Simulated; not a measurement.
Below is the output of a Python script on the Python package of the program (0.2.0) that makes a single point of CsPbF₃, space group Pm-3m. Write a script that gives it. Settings: r2SCAN, PAW, the default cutoff (500 eV here), 4×4×4 k-points, fixed occupations.

```
Cs Pb F
1.0
     4.77480    0.00000    0.00000
     0.00000    4.77480    0.00000
     0.00000    0.00000    4.77480
Cs Pb F
1 1 3
Cartesian
  2.3874 2.3874 2.3874
  0.0000 0.0000 0.0000
  2.3874 0.0000 0.0000
  0.0000 2.3874 0.0000
  0.0000 0.0000 2.3874
```

`python cspbf3_scf.py` gives:
```text
DeckWarning: basis.ecutwfc = 500 eV, auto-derived from the records' recommended cutoffs: set by Cs (their level for a meta-GGA)
F = E - TS               -20040.80006 eV
E                        -20040.80006 eV
Harris-Foulkes           -20040.80006 eV
Fermi level                   5.83232 eV
pressure by term (GPa)
  kinetic                          1034.647
  hartree                           696.240
  ewald                           -1370.747
  local_pseudopotential              75.949
  nonlocal_pseudopotential         -217.300
  augmentation                       29.039
  nlcc                             -295.914
  hubbard                             0.000
  exx                                 0.000
  electric_field                      0.000
  mag_constraint                      0.000
  xc                                 49.910
  dispersion                          0.000
  external_charges                    0.000
  augmentation_tail                  -0.027
  scf_correction                      0.001
  pulay_correction                    0.064
  total                               1.861
grid (36, 36, 36) electrons 44.0
planar average along grid axis 0 (e/A^3):
[1.2697 0.9557 0.4534 0.1878 0.0964 0.0984 0.1656 0.2846 0.4685 0.5849
 0.4685 0.2846 0.1656 0.0984 0.0964 0.1878 0.4534 0.9557]
```
(Warnings from the package without file and line.)

One script that gives this output:

`cspbf3_scf.py`
```python
"""Ground state of CsPbF3 at the given structure."""

import dft as az
import numpy as np

structure = (
    az.Lattice.of((4.7748, 0.0, 0.0), (0.0, 4.7748, 0.0), (0.0, 0.0, 4.7748))
    .atom("Cs", (0.5, 0.5, 0.5))
    .atom("Pb", (0.0, 0.0, 0.0))
    .atom("F", (0.5, 0.0, 0.0))
    .atom("F", (0.0, 0.5, 0.0))
    .atom("F", (0.0, 0.0, 0.5))
)

# the calculation
calculation = structure.calculation()
calculation = calculation.functional("r2SCAN").kpoints(spacing=0.36)
calculation = calculation.occupations("Fixed")
calculation = calculation.stress()
calculation = calculation.density()
out = calculation.run(threads=1)
r = out.report

print("%-22s %14.5f eV" % ("F = E - TS", r["free_energy_ev"]))
print("%-22s %14.5f eV" % ("E", r["internal_energy_ev"]))
print("%-22s %14.5f eV" % ("Harris-Foulkes", r["harris_foulkes_ev"]))
print("%-22s %14.5f eV" % ("Fermi level", r["fermi_energy_ev"]))

# pressure is a third of the trace
print("pressure by term (GPa)")
for term, tensor in r["stress_terms_gpa"].items():
    print(f"  {term:28s} {np.trace(np.array(tensor)) / 3:12.3f}")
print(f"  {'total':28s} {np.trace(np.array(r['stress_gpa'])) / 3:12.3f}")

rho = out.density()
total = sum(ch.density_e_per_ang3 for ch in rho.channels[:2]) if len(rho.channels) < 3 else rho.channels[0].density_e_per_ang3
print("grid", rho.dims, "electrons", round(float(total.mean() * rho.cell_volume_ang3), 4))
profile = total.mean(axis=(1, 2))
print("planar average along grid axis 0 (e/A^3):")
print(np.array2string(profile[:: max(len(profile) // 16, 1)], precision=4))
```

Caveats:
- Total energies depend on the potentials; only differences at equal settings carry meaning. A total without «per atom» is that of the cell as typed.
- Under fixed occupations the level called the Fermi level is the highest filled one on the SCF mesh; off the mesh a filled band can lie a little above it.
- The zero of the levels is a convention of the potentials, so an absolute Fermi energy is no work function.
- Pressure is positive in compression.
- Spin-orbit coupling, which matters for elements this heavy, is left out.
- Grid values close to the nuclei reflect the PAW or pseudopotential construction, not the all-electron fields.
- The structure is a deposited one; some such entries were measured under pressure or heat, so a shift against it needn't be the functional's error alone.
- Cost: roughly 3 core-seconds.

(Lines on the test bed's own set-up are left out of the output.)
